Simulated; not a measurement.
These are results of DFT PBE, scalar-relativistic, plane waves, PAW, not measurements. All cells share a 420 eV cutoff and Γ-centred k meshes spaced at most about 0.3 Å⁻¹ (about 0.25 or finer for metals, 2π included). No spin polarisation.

Temperature and zero-point effects are left out.

Compare these two cells of TiGe2, each relaxed at this level.

A.

```xyz
3
Lattice="2.8992 0.0000 0.0000 0.0000 2.8992 0.0000 0.0000 0.0000 6.1696" Properties=species:S:1:pos:R:3 pbc="T T T"
Ti    0.0000    0.0000    0.0000
Ge    1.4496    1.4496    1.8322
Ge    1.4496    1.4496    4.3374
```

B.

```xyz
3
Lattice="4.5701 0.0000 0.0000 0.0000 4.5701 0.0000 0.0000 0.0000 2.7854" Properties=species:S:1:pos:R:3 pbc="T T T"
Ti    0.0000    0.0000    0.0000
Ge    0.0000    2.2851    1.3927
Ge    2.2851    0.0000    1.3927
```

**Question.** Which is lower in energy, and by how much?

**Answer.** A is lower, by 91 meV/atom. A has space group P4/mmm (No. 123), 17.3 Å³/atom and no gap on its mesh; B has space group P4/mmm (No. 123), 19.4 Å³/atom and no gap. A holds Ge–Ge pairs (shortest 2.51 Å); in B the shortest Ge–Ge distance is 2.79 Å, near bonding range too. The denser one is the lower, and pressure would at first widen the difference. In A, Ti is surrounded by 8 Ge at 2.75 Å and 4 Ti at 2.90 Å; Ge has 1 Ge at 2.51 Å, 4 Ti at 2.75 Å and 4 Ge at 2.90 Å. In B, Ti is surrounded by 8 Ge at 2.68 Å and 2 Ti at 2.79 Å; Ge has 4 Ti at 2.68 Å, 2 Ge at 2.79 Å and 4 Ge at 3.23 Å. Both come from invented guesses. Shaken at random and relaxed again, A came back. The lowest form computed isn't among them: it has space group Fddd (No. 70), 16.2 Å³/atom, is reached from a cell as deposited in COD and lies 109 meV/atom below the best shown.

Cells without such a test can be saddle points. Some structure types and database cells were kept out of the candidates from the start, so a known form may be missing.
